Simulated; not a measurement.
Crystal: CrSBr.

```xyz
6
Lattice="3.5405 0.0000 0.0000 0.0000 4.7555 0.0000 0.0000 0.0000 8.3940" Properties=species:S:1:pos:R:3 pbc="T T T"
Br    1.7702    2.3777    2.8040
Br    0.0000    0.0000    5.5901
Cr    0.0000    2.3777    1.0178
Cr    1.7702    0.0000    7.3762
S     0.0000    0.0000    0.5918
S     1.7702    2.3777    7.8023
```

The cell is a database's computed one.

```yaml
Program: an electronic-structure code
Task: relaxation of cell and atoms
Functional: RPBE
Dispersion: D3(BJ)
Potentials_or_basis: built-in PAW
Cutoff: "420 eV (not typed: the program's choice for these potentials)"
k_mesh: 8 × 6 × 3
Occupations: fermi-dirac, width 0.05 eV
Spin: collinear spin, ferromagnetic start
Starting_moments: "[0.0, 0.0, 3.0, 3.0, 0.0, 0.0] μB"
```

At the start: volume 23.55 Å³/atom.

Task: Where does the relaxation end?

Result: It ends after 23 steps and the volume is 20.15 Å³/atom (-14.4 %); space group Pmmn (No. 59, to 0.05 Å); moment 6.00 μB per cell.

Step by step:
```
step  energy change (eV)  largest force (eV/Å)  volume (Å³)
   1              0.0000                0.6671       141.33
   2             -0.1931                0.1897       137.21
   3             -0.2205                1.6718       132.33
   4             -0.2311                0.6479       131.99
   5             -0.2699                0.3273       128.59
   6             -0.2725                1.6848       124.32
   7             -0.2923                0.1032       125.76
   8             -0.3009                0.1054       124.25
   9             -0.3047                0.7885       120.24
  10             -0.3118                0.2187       122.57
  11             -0.3130                0.2291       122.01
  12             -0.3135                0.2365       121.46
  13             -0.3135                0.2479       121.46
  14             -0.3142                0.2398       121.56
  15             -0.3151                0.1056       121.54
  16             -0.3159                0.0902       121.33
  17             -0.3162                0.0899       121.19
  18             -0.3169                0.0574       121.15
  19             -0.3172                0.0124       121.02
  20             -0.3172                0.0245       120.97
  21             -0.3173                0.0067       120.92
  22             -0.3173                0.0042       120.92
  23             -0.3135                0.0050       120.92
```

Final structure:
```
Br Cr S
1.0
     3.51890    0.00000    0.00000
     0.00000    4.67509    0.00000
     0.00000    0.00000    7.35006
Br Cr S
2 2 2
Direct
  0.50000 0.50000 0.37610
  0.00000 0.00000 0.62390
  0.00000 0.50000 0.14010
  0.50000 0.00000 0.85990
  0.00000 0.00000 0.07864
  0.50000 0.50000 0.92136
```

Caveat: the plane-wave basis is chosen anew once the cell has moved, so the energies of steps on either side of that aren't comparable; only a ferromagnetic start was run, and an antiferromagnetic order may lie lower in energy; the PAW data sets come from PBE, with cores solved anew for the run's functional, which leaves a small shift of forces and pressure.

Timing: the RPBE+D3(BJ) cell relaxation behind this (6 atoms in its input) took 3.8 min of wall time on 2 threads of Intel Xeon Platinum 8488C (Sapphire Rapids), with a peak memory of 0.69 GiB. Command: `dft run input.yaml --threads 2 --pin off --max-ram 5632MiB --backend cpu --events-out ev --progress --plain --runs-dir out`. The host was shared, and the program was a development build.
